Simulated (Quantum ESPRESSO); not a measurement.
# SnS2 (Berndtite-2T) (P1) in Quantum ESPRESSO: convergence with k mesh

Aim: find how far k mesh must go before the results for SnS2 (Berndtite-2T) settle, at PBEsol. This setting moves, with any that are tied to it; all else stays.

All numbers are computed with Quantum ESPRESSO 7.5; they aren't measurements. Logs are shortened: lines on timing, memory, paths and dates and some standing lists are left out, and cuts for length are marked.

## (1) The cell of the first run

The typed cell holds 3 atoms: a = 3.639 Å, b = 3.639 Å, c = 5.868 Å, α = 90.00°, β = 90.00°, γ = 120.00°.

The cell isn't the ideal one: atoms moved at random, drawn with an rms of 0.02 Å.

## (2) With k mesh 1 × 1 × 1

pw.in reads:

```
&CONTROL
  calculation = 'scf'
  prefix = 'pwscf'
  outdir = './tmp'
  pseudo_dir = './pseudo'
  tprnfor = .true.
  tstress = .true.
  disk_io = 'nowf'
/
&SYSTEM
  ibrav = 0
  nat = 3
  ntyp = 2
  ecutwfc = 45
  ecutrho = 360
  nbnd = 20
  occupations = 'smearing'
  smearing = 'fd'
  degauss = 0.00734986
/
&ELECTRONS
  conv_thr = 6d-10
  electron_maxstep = 120
  mixing_beta = 0.5
/
ATOMIC_SPECIES
Sn   118.7100 sn_pbesol_v1.4.uspp.F.UPF
S     32.0600 s_pbesol_v1.4.uspp.F.UPF
CELL_PARAMETERS angstrom
   3.6390000000    0.0000000000    0.0000000000
  -1.8195000000    3.1514664444    0.0000000000
   0.0000000000    0.0000000000    5.8680000000
ATOMIC_POSITIONS crystal
Sn    -0.0036320000    0.0007000000   -0.0002940000
S      0.6556150000    0.3314360000    0.7448910000
S      0.3389060000    0.6683130000    0.2487360000
K_POINTS automatic
1 1 1 0 0 0
```

Potentials or basis: GBRV 1.5 PBEsol.

On the command line:

```bash
$ OMP_NUM_THREADS=1 pw.x -in pw.in > pw.out
```

pw.out:

```text
This program is part of the open-source Quantum ESPRESSO suite
     for quantum simulation of materials; please cite
[... 6 lines left out ...]
     --------------------
     sticks:   dense  smooth     PW     G-vecs:    dense   smooth      PW
     Sum        1159     583    151                52465    18521    2321

     Using Slab Decomposition

     bravais-lattice index     =            0
     lattice parameter (alat)  =       6.8767  a.u.
     unit-cell volume          =     454.1313 (a.u.)^3
     number of atoms/cell      =            3
     number of atomic types    =            2
     number of electrons       =        26.00
     number of Kohn-Sham states=           20
     kinetic-energy cutoff     =      45.0000  Ry
     charge density cutoff     =     360.0000  Ry
     scf convergence threshold =      6.0E-10
     mixing beta               =       0.5000
     number of iterations used =            8  plain     mixing
     Exchange-correlation= SLA  PW   PSX  PSC
                           (   1   4  10   8   0   0   0)

     celldm(1)=   6.876713  celldm(2)=   0.000000  celldm(3)=   0.000000
     celldm(4)=   0.000000  celldm(5)=   0.000000  celldm(6)=   0.000000

     crystal axes: (cart. coord. in units of alat)
               a(1) = (   1.000000   0.000000   0.000000 )
               a(2) = (  -0.500000   0.866025   0.000000 )
               a(3) = (   0.000000   0.000000   1.612531 )

     reciprocal axes: (cart. coord. in units 2 pi/alat)
               b(1) = (  1.000000  0.577350 -0.000000 )
               b(2) = (  0.000000  1.154701  0.000000 )
               b(3) = (  0.000000 -0.000000  0.620143 )

     PseudoPot. # 1 for Sn read from file:
     sn_pbesol_v1.4.uspp.F.UPF
     Pseudo is Ultrasoft + core correction, Zval = 14.0
     Generated by new atomic code, or converted to UPF format
     Using radial grid of  891 points,  6 beta functions with:
                l(1) =   0
                l(2) =   0
                l(3) =   1
                l(4) =   1
                l(5) =   2
                l(6) =   2
     Q(r) pseudized with  8 coefficients,  rinner =    1.350   1.350   1.350
                                                       1.350   1.350

     PseudoPot. # 2 for S  read from file:
     s_pbesol_v1.4.uspp.F.UPF
     Pseudo is Ultrasoft + core correction, Zval =  6.0
     Generated by new atomic code, or converted to UPF format
     Using radial grid of  907 points,  6 beta functions with:
                l(1) =   0
                l(2) =   0
                l(3) =   1
                l(4) =   1
                l(5) =   2
                l(6) =   2
     Q(r) pseudized with  8 coefficients,  rinner =    1.300   1.300   1.300
                                                       1.300   1.300

     atomic species   valence    mass     pseudopotential
     Sn               14.00   118.71000     Sn( 1.00)
     S                 6.00    32.06000     S ( 1.00)

     No symmetry found

   Cartesian axes

     site n.     atom                  positions (alat units)
         1        Sn     tau(   1) = (  -0.0039820   0.0006062  -0.0004741  )
         2        S      tau(   2) = (   0.4898970   0.2870320   1.2011598  )
         3        S      tau(   3) = (   0.0047495   0.5787760   0.4010945  )

     number of k points=     1  Fermi-Dirac smearing, width (Ry)=  0.0073
                       cart. coord. in units 2pi/alat
        k(    1) = (   0.0000000   0.0000000   0.0000000), wk =   2.0000000

     Dense  grid:    52465 G-vectors     FFT dimensions: (  45,  45,  72)

     Smooth grid:    18521 G-vectors     FFT dimensions: (  30,  30,  48)

     Initial potential from superposition of free atoms

     starting charge      24.9999, renormalised to      26.0000
     Starting wfcs are   17 randomized atomic wfcs +    3 random wfcs

     Self-consistent Calculation

     iteration #  1     ecut=    45.00 Ry     beta= 0.50
     Davidson diagonalization with overlap
     ethr =  1.00E-02,  avg # of iterations =  7.0

     total energy              =    -205.62501538 Ry
     estimated scf accuracy    <       1.14145535 Ry

     iteration #  2     ecut=    45.00 Ry     beta= 0.50
     Davidson diagonalization with overlap
     ethr =  4.39E-03,  avg # of iterations =  2.0

     total energy              =    -205.86117346 Ry
     estimated scf accuracy    <       0.45478180 Ry

     iteration #  3     ecut=    45.00 Ry     beta= 0.50
     Davidson diagonalization with overlap
     ethr =  1.75E-03,  avg # of iterations =  2.0

     total energy              =    -205.97009833 Ry
     estimated scf accuracy    <       0.05072880 Ry

     iteration #  4     ecut=    45.00 Ry     beta= 0.50
     Davidson diagonalization with overlap
     ethr =  1.95E-04,  avg # of iterations =  6.0

     total energy              =    -205.97652831 Ry
     estimated scf accuracy    <       0.00692781 Ry

     iteration #  5     ecut=    45.00 Ry     beta= 0.50
     Davidson diagonalization with overlap
     ethr =  2.66E-05,  avg # of iterations =  6.0

     total energy              =    -205.97748500 Ry
     estimated scf accuracy    <       0.00474467 Ry

     iteration #  6     ecut=    45.00 Ry     beta= 0.50
     Davidson diagonalization with overlap
     ethr =  1.82E-05,  avg # of iterations =  2.0

     total energy              =    -205.97810855 Ry
     estimated scf accuracy    <       0.00060528 Ry

     iteration #  7     ecut=    45.00 Ry     beta= 0.50
     Davidson diagonalization with overlap
     ethr =  2.33E-06,  avg # of iterations =  2.0

     total energy              =    -205.97823685 Ry
     estimated scf accuracy    <       0.00000423 Ry

     iteration #  8     ecut=    45.00 Ry     beta= 0.50
     Davidson diagonalization with overlap
     ethr =  1.63E-08,  avg # of iterations =  6.0

     total energy              =    -205.97824557 Ry
     estimated scf accuracy    <       0.00001160 Ry

     iteration #  9     ecut=    45.00 Ry     beta= 0.50
     Davidson diagonalization with overlap
     ethr =  1.63E-08,  avg # of iterations =  4.0

     total energy              =    -205.97824748 Ry
     estimated scf accuracy    <       0.00000017 Ry

     iteration # 10     ecut=    45.00 Ry     beta= 0.50
     Davidson diagonalization with overlap
     ethr =  6.47E-10,  avg # of iterations =  4.0

     total energy              =    -205.97824756 Ry
     estimated scf accuracy    <       0.00000004 Ry

     iteration # 11     ecut=    45.00 Ry     beta= 0.50
     Davidson diagonalization with overlap
     ethr =  1.36E-10,  avg # of iterations =  2.0

     total energy              =    -205.97824756 Ry
     estimated scf accuracy    <          8.3E-09 Ry

     iteration # 12     ecut=    45.00 Ry     beta= 0.50
     Davidson diagonalization with overlap
     ethr =  3.18E-11,  avg # of iterations =  3.0

     End of self-consistent calculation

          k = 0.0000 0.0000 0.0000 (  2321 PWs)   bands (ev):

   -15.1627 -15.0668 -15.0577 -14.9620 -14.9607  -6.7029  -4.1338   1.3717
     6.6724   6.8708   7.1875   7.2167   7.4683   8.8897  10.4453  12.0359
    12.2696  15.7066  16.3784  16.4759

     the Fermi energy is     8.1857 ev

!    total energy              =    -205.97824756 Ry
     estimated scf accuracy    <          3.1E-10 Ry
     smearing contrib. (-TS)   =      -0.00021313 Ry
     internal energy E=F+TS    =    -205.97803443 Ry

     The total energy is F=E-TS. E is the sum of the following terms:
     one-electron contribution =     -88.56048967 Ry
     hartree contribution      =      60.28484029 Ry
     xc contribution           =     -59.73524667 Ry
     ewald contribution        =    -117.96713838 Ry

     convergence has been achieved in  12 iterations

     Forces acting on atoms (cartesian axes, Ry/au):

     atom    1 type  1   force =     0.00108655   -0.00008978   -0.01176044
     atom    2 type  2   force =     0.01161737    0.00271135    0.02369416
     atom    3 type  2   force =    -0.01270392   -0.00262158   -0.01193371

     Total force =     0.033969     Total SCF correction =     0.000046

     Computing stress (Cartesian axis) and pressure

          total   stress  (Ry/bohr**3)                   (kbar)     P=      326.98
   0.00288859   0.00001319  -0.00009761          424.93        1.94      -14.36
   0.00001319   0.00288829  -0.00002311            1.94      424.88       -3.40
  -0.00009761  -0.00002311   0.00089150          -14.36       -3.40      131.14

=------------------------------------------------------------------------------=
   JOB DONE.
=------------------------------------------------------------------------------=
```

It took 13 s on 1 thread of Intel Xeon 6975P-C (Granite Rapids), shared host; peak memory 0.21 GiB.

Results:

| Property | Result |
| --- | --- |
| Free energy | -2802.4768 eV |
| Largest force | 0.682 eV/Å |
| Band gap on the k mesh | 1.42 eV, direct |

## (3) With k mesh 2 × 2 × 1

Edit pw.in of step 2 so:

```diff
@@ -37,2 +37,2 @@
 K_POINTS automatic
-1 1 1 0 0 0
+2 2 1 0 0 0
```

Potentials or basis: GBRV 1.5 PBEsol.

On the command line:

```bash
$ OMP_NUM_THREADS=1 pw.x -in pw.in > pw.out
```

It took 14 s on 1 thread of Intel Xeon 6975P-C (Granite Rapids), shared host; peak memory 0.21 GiB.

Results:

```
Free energy            : -2815.2076 eV
Largest force          : 0.772 eV/Å
Band gap on the k mesh : 1.59 eV, indirect (least direct gap 1.74 eV)
```

## (4) With k mesh 3 × 3 × 2

Edit pw.in of step 3 so:

```diff
@@ -37,2 +37,2 @@
 K_POINTS automatic
-2 2 1 0 0 0
+3 3 2 0 0 0
```

On the command line:

```bash
$ OMP_NUM_THREADS=1 pw.x -in pw.in > pw.out
```

Wall time 17 s (1 thread of Intel Xeon 6975P-C (Granite Rapids), shared host); peak memory 0.22 GiB.

Results:

* Free energy: -2816.3672 eV
* Largest force: 0.303 eV/Å
* Band gap on the k mesh: 1.73 eV, indirect (least direct gap 1.81 eV)

## (5) With k mesh 4 × 4 × 2

Edit pw.in of step 4 so:

```diff
@@ -37,2 +37,2 @@
 K_POINTS automatic
-3 3 2 0 0 0
+4 4 2 0 0 0
```

On the command line:

```bash
$ OMP_NUM_THREADS=1 pw.x -in pw.in > pw.out
```

It took 21 s on 1 thread of Intel Xeon 6975P-C (Granite Rapids), shared host; peak memory 0.23 GiB.

Results:

```yaml
Free_energy: -2816.6319 eV
Largest_force: 0.305 eV/Å
Band_gap_on_the_k_mesh: 1.32 eV, indirect (least direct gap 1.83 eV)
```

## (6) With k mesh 5 × 5 × 3

Edit pw.in of step 5 so:

```diff
@@ -37,2 +37,2 @@
 K_POINTS automatic
-4 4 2 0 0 0
+5 5 3 0 0 0
```

Potentials or basis: GBRV 1.5 PBEsol.

On the command line:

```bash
$ OMP_NUM_THREADS=1 pw.x -in pw.in > pw.out
```

It took 29 s on 1 thread of Intel Xeon 6975P-C (Granite Rapids), shared host; peak memory 0.24 GiB.

Results (log left out):

| Property | Result |
| --- | --- |
| Free energy | -2816.6795 eV |
| Largest force | 0.306 eV/Å |
| Band gap on the k mesh | 1.31 eV, indirect (least direct gap 1.84 eV) |

## (7) With k mesh 6 × 6 × 4

Edit pw.in of step 6 so:

```diff
@@ -37,2 +37,2 @@
 K_POINTS automatic
-5 5 3 0 0 0
+6 6 4 0 0 0
```

On the command line:

```bash
$ OMP_NUM_THREADS=1 pw.x -in pw.in > pw.out
```

Run time: 47 s. Hardware: 1 thread of Intel Xeon 6975P-C (Granite Rapids), shared host; peak memory 0.27 GiB.

The run converged. Its results:

```yaml
Free_energy: -2816.6986 eV
Largest_force: 0.306 eV/Å
Band_gap_on_the_k_mesh: 1.33 eV, indirect (least direct gap 1.82 eV)
```

## (8) With k mesh 7 × 7 × 4

Edit pw.in of step 7 so:

```diff
@@ -37,2 +37,2 @@
 K_POINTS automatic
-6 6 4 0 0 0
+7 7 4 0 0 0
```

On the command line:

```bash
$ OMP_NUM_THREADS=1 pw.x -in pw.in > pw.out
```

It took 62 s on 1 thread of Intel Xeon 6975P-C (Granite Rapids), shared host; peak memory 0.28 GiB.

The run converged. Its results:

* Free energy: -2816.7031 eV
* Largest force: 0.306 eV/Å
* Band gap on the k mesh: 1.33 eV, indirect (least direct gap 1.81 eV)

## (9) With k mesh 8 × 8 × 5

Edit pw.in of step 8 so:

```diff
@@ -37,2 +37,2 @@
 K_POINTS automatic
-7 7 4 0 0 0
+8 8 5 0 0 0
```

Potentials or basis: GBRV 1.5 PBEsol.

On the command line:

```bash
$ OMP_NUM_THREADS=1 pw.x -in pw.in > pw.out
```

Run time: 82 s. Hardware: 1 thread of Intel Xeon 6975P-C (Granite Rapids), shared host; peak memory 0.33 GiB.

It converged, with:

| Quantity | Value |
| --- | --- |
| Free energy | -2816.7048 eV |
| Largest force | 0.306 eV/Å |
| Band gap on the k mesh | 1.29 eV, indirect (least direct gap 1.82 eV) |

## (10) With k mesh 10 × 10 × 6

Edit pw.in of step 9 so:

```diff
@@ -37,2 +37,2 @@
 K_POINTS automatic
-8 8 5 0 0 0
+10 10 6 0 0 0
```

On the command line:

```bash
$ OMP_NUM_THREADS=1 pw.x -in pw.in > pw.out
```

Wall time 2.6 min (1 thread of Intel Xeon 6975P-C (Granite Rapids), shared host); peak memory 0.42 GiB.

It converged, with:

- Free energy: -2816.7054 eV
- Largest force: 0.305 eV/Å
- Band gap on the k mesh: 1.26 eV, indirect (least direct gap 1.84 eV)

## (11) The series at a glance

| k mesh | energy less the tightest run, at zero smearing (meV/atom) | largest force (eV/Å) | gap on the mesh (eV) | SCF cycles | CPU time (s) | peak memory (GiB) |
| --- | --- | --- | --- | --- | --- | --- |
| 1 × 1 × 1 | 4743.29 | 0.682 | 1.421 | 12 | 13 | 0.21 |
| 2 × 2 × 1 | 499.34 | 0.772 | 1.588 | 12 | 14 | 0.21 |
| 3 × 3 × 2 | 112.72 | 0.303 | 1.729 | 12 | 17 | 0.22 |
| 4 × 4 × 2 | 24.52 | 0.305 | 1.324 | 12 | 20 | 0.23 |
| 5 × 5 × 3 | 8.65 | 0.306 | 1.307 | 12 | 29 | 0.24 |
| 6 × 6 × 4 | 2.28 | 0.306 | 1.328 | 12 | 46 | 0.27 |
| 7 × 7 × 4 | 0.78 | 0.306 | 1.334 | 12 | 59 | 0.28 |
| 8 × 8 × 5 | 0.21 | 0.306 | 1.292 | 11 | 82 | 0.33 |
| 10 × 10 × 6 | 0.00 | 0.305 | 1.265 | 12 | 160 | 0.42 |

Against the tightest run, the energy stays within 1 meV/atom from 7 × 7 × 4 on; the largest force stays within 0.005 eV/Å from 3 × 3 × 2 on. Not settled before the last step: the gap on the mesh (to 0.01 eV). Meshes of other sizes hit other points, so gaps and Fermi surfaces needn't settle smoothly. The tightest run that finished is the yardstick and may itself not be fully converged.

Caveats: spin-orbit coupling is left out, which moves the levels of the heavy elements.
